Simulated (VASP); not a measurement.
Crystal: ZrH2.

```
CELL_PARAMETERS angstrom
-1.75300 1.75300 2.22750
1.75300 -1.75300 2.22750
1.75300 1.75300 -2.22750
ATOMIC_POSITIONS crystal
Zr 0.00000 0.00000 0.00000
H 0.25000 0.75000 0.50000
H 0.75000 0.25000 0.50000
```

```yaml
Program: VASP 6.6.1
Task: single point
Functional: PBE
Potentials_or_basis: VASP PAW PBE potentials, release 64 (Zr_sv, H)
Cutoff: 520 eV
k_mesh: 11 × 11 × 11
Occupations: fermi-dirac, width 0.05 eV
Spin: no spin polarisation
```

On this cell: pressure 1.3 GPa; largest force under 0.003 eV/Å; band gap on the k mesh none (metal or under the smearing width).

The same run follows on a disturbed copy (atoms moved at random, drawn with an rms of 0.05 Å):

```
Zr H
1.0
    -1.75300    1.75300    2.22750
     1.75300   -1.75300    2.22750
     1.75300    1.75300   -2.22750
Zr H
1 2
Direct
  0.99809 0.01389 0.00302
  0.25308 0.74811 0.49447
  0.73964 0.23525 0.48635
```

Question: What changes?

Answer: The energy (extrapolated to zero smearing) moves by +6.2 meV/atom; pressure 1.5 GPa; largest force 0.480 eV/Å; band gap on the k mesh none (metal or under the smearing width).

Forces in eV/Å, atoms in the order of the input:
```
Zr  -0.419  0.109 -0.208
H    0.197 -0.092  0.001
H    0.222 -0.016  0.207
```

Stress tensor (GPa, compression positive):
```
 1.03  0.03 -0.07
 0.03  2.45  0.35
-0.07  0.35  1.05
```

Of two timed runs behind this (PBE single point; inputs of 3 atoms), the shorter took 51 s of wall time and the longer 3.1 min, on one MPI rank of Intel Xeon Platinum 8488C (Sapphire Rapids). Launch command: `mpirun -np 1 vasp_std > vasp.out`. The hosts were shared with other jobs, which can slow a run.
